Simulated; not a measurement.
# TiRu: properties at the relaxed cell

One table from this session's results is given with a row withheld; the runs are named, their logs left out.

Program: an electronic-structure code. Level of theory: DFT PBE, scalar-relativistic, plane waves, PAW. These are calculated values, not measurements.

1 further run of the same task is left out (set aside as unsound or not needed).

## The structure to begin with

Symmetry: Pm-3m, No. 221, cubic system. The conventional cell has a = 3.081 Å, b = 3.081 Å, c = 3.081 Å, α = 90.00°, β = 90.00°, γ = 90.00°. Ti (site symmetry m-3m) is surrounded by 8 Ru at 2.67 Å. Ru (site symmetry m-3m) is surrounded by 8 Ti at 2.67 Å.

Structure file:

```cif
data_structure
_symmetry_space_group_name_H-M 'P 1'
_symmetry_Int_Tables_number 1
_cell_length_a 3.0813
_cell_length_b 3.0813
_cell_length_c 3.0813
_cell_angle_alpha 90.000
_cell_angle_beta 90.000
_cell_angle_gamma 90.000
_cell_volume 29.26
loop_
_atom_site_label
_atom_site_type_symbol
_atom_site_fract_x
_atom_site_fract_y
_atom_site_fract_z
_atom_site_occupancy
Ti1 Ti 0.50000 0.50000 0.50000 1
Ru1 Ru 0.00000 0.00000 0.00000 1
```

It is the result of an earlier relaxation at this level (volume 14.63 Å³/atom; gap on the mesh: none (metal)).

Set-up of the first run:

The input, input.yaml:

```yaml
crystal:
  lattice:
    - [3.0813333644, 0.0, 0.0]
    - [0.0, 3.0813333644, 0.0]
    - [0.0, 0.0, 3.0813333644]
  atoms:
    - { symbol: Ti, position: [0.5, 0.5, 0.5] }
    - { symbol: Ru, position: [0.0, 0.0, 0.0] }
basis:
  ecutwfc: 420
kpoints:
  mp_grid: { grid: [14, 14, 14] }
  band_path:
    path:
      - [[0.0, 0.0, 0.0], [0.0, 0.5, 0.0], [0.5, 0.5, 0.0], [0.0, 0.0, 0.0], [0.5, 0.5, 0.5], [0.0, 0.5, 0.0]]
      - [[0.5, 0.5, 0.5], [0.5, 0.5, 0.0]]
    npoints: 14
hamiltonian:
  xc: pbe
scf:
  occupations: { method: gaussian, width: 0.1 }
  n_extra_bands: 6
output:
  forces: true
  stress: true
  eigenvalues: true
  populations: true
  dos: { projected: true, de: 0.02, nscf_kmesh: { grid: [21, 21, 21] } }
  bader: true
  write_density: true
  write_potential: true
  elf: true
  volumetric_format: npy
```

Launch:

```
$ dft run input.yaml --threads 1 --pin off --max-ram 2560MiB --backend cpu --events-out ev --progress --plain --runs-dir out
```

Steps of the session up to this table: Electronic structure at the relaxed geometry; The cell under PBEsol; The cell under LDA; The cell under PBE+D3(BJ).

One of the session's tables, all rows but one given; the rest of the session is left out.

| functional | a (Å) | b (Å) | c (Å) | volume (Å³/atom) |
| --- | --- | --- | --- | --- |
| PBE | 3.081 | 3.081 | 3.081 | 14.63 |
| PBEsol | 3.046 | 3.046 | 3.046 | 14.13 |
| LDA | 3.022 | 3.022 | 3.022 | 13.79 |
| PBE+D3(BJ) | ? | ? | ? | ? |

Q: Estimate the row for PBE+D3(BJ) from the others.

As computed: a (Å): 3.047; b (Å): 3.047; c (Å): 3.047; volume (Å³/atom): 14.14. In the column «a (Å)» it lies between PBEsol (3.046) and PBE (3.081).

Caveats from the session: The projections leave out shells that the potentials don't hold, such as empty d states.

Wall times with 2 atoms in the input, where recorded: PBEsol cell relaxation, 10 s; PBE+D3(BJ) cell relaxation, 10 s; PBE single point, 12 s; LDA cell relaxation, 13 s; PBE single point with spin-orbit coupling, 18 s; PBE cell relaxation, 33 s. They ran on one thread of Arm Neoverse N1 or Intel Xeon 6975P-C (Granite Rapids). Each time covers all that its run computed. The hosts were shared with other jobs. The program was a development build.
